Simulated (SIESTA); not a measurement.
NiS:

```
Ni S
1.0
     3.42500    0.00000    0.00000
    -1.71250    2.96614    0.00000
     0.00000    0.00000    5.34000
Ni S
2 2
Direct
  0.00000 0.00000 0.50000
  0.00000 0.00000 0.00000
  0.66667 0.33333 0.75000
  0.33333 0.66667 0.25000
```

Base run:

```yaml
Program: SIESTA 5.4.2
Functional: PBEsol
Potentials_or_basis: PseudoDojo 0.4 standard (PBEsol files)
Basis: DZP (energy shift 0.003 Ry; two zetas on semicore shells)
Grid_cutoff: 800 Ry
Energy_shift: 0.003 Ry
k_mesh: 9 × 9 × 5
Occupations: fermi-dirac, width 0.05 eV
Spin: collinear spin, ferromagnetic start
Starting_moments: "[1.0, 1.0, 0.0, 0.0] μB"
```

Its results: band gap on the k mesh none (metal or under the smearing width); pressure -8.4 GPa; net moment 0.00 μB per cell.

Problem. The run is repeated on the same cell with these changes: functional from PBEsol to LDA; potentials or basis from PseudoDojo 0.4 standard (PBEsol files) to PseudoDojo 0.4 standard (LDA files). What comes out?

Solution. Band gap on the k mesh none (metal or under the smearing width); pressure -12.4 GPa; net moment 0.00 μB per cell.

Caveats: short orbitals over semicore shells can move pressures by several GPa; the basis of atomic orbitals isn't converged, which shifts pressures, moduli and gaps.

Not every run made on this cell is shown here.

Wall times with 4 atoms in the input: LDA band structure, 2.2 min on one thread of Arm Neoverse V2; PBEsol single point, 5 min on one thread of AMD EPYC 7R43 (Zen 3). Launch command: `siesta NiS.fdf > NiS.out 2>&1`. This isn't a like-for-like benchmark. The hosts were shared with other jobs.
